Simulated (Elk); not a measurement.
LiBr under changes of volume

One of the cells (20.812 Å³/atom); the others are scaled copies at fixed shape and fractional positions:

```
Br Li
1.0
     0.00000    2.75065    2.75065
     2.75065    0.00000    2.75065
     2.75065    2.75065    0.00000
Br Li
1 1
Direct
  0.50000 0.50000 0.50000
  0.00000 0.00000 0.00000
```

```yaml
Program: Elk 11.2.3 (patched build)
Functional: PBEsol
Potentials_or_basis: APW+lo converged
rgkmax: 10
k_mesh: 8 × 8 × 8
Occupations: fermi-dirac, width 0.05 eV
Spin: no spin polarisation
```

```csv
volume (Å³/atom),energy over the lowest point (meV/atom),gap on the mesh (eV)
19.563,?,?
19.979,0.00,4.94
20.395,1.40,4.85
20.812,4.14,4.76
21.228,8.07,4.68
21.644,13.08,4.60
22.060,19.04,4.53
```

Problem. What does the run at 19.563 Å³/atom give?

Solution. Energy over the lowest point 0.10 meV/atom; gap on the mesh 5.04 eV.

Worked out: A Birch-Murnaghan fit of order 3 (a polynomial in V^(-2/3)) to the other rows has its minimum at 19.79 Å³/atom, just outside them, with B0 = V·E''(V) = 29 GPa and B' = 4.3. It gives 0.09 meV/atom at 19.563 Å³/atom, against the run's 0.10. A straight line through the other rows of the gap, of slope -4.15 eV per unit of ln V (its deformation potential), extrapolates to 5.02 eV, against the run's 5.04.

Energies are extrapolated to zero smearing.

Spin-orbit coupling on Br is left out.

Run times: 7 timed runs behind this (PBEsol equation of state; inputs of 2 atoms) took 40 to 47 s of wall time each (median 44 s), on 2 threads of Arm Neoverse V2. Launch command: `OMP_NUM_THREADS=2 elk`. The hosts were shared, so the times are rough.
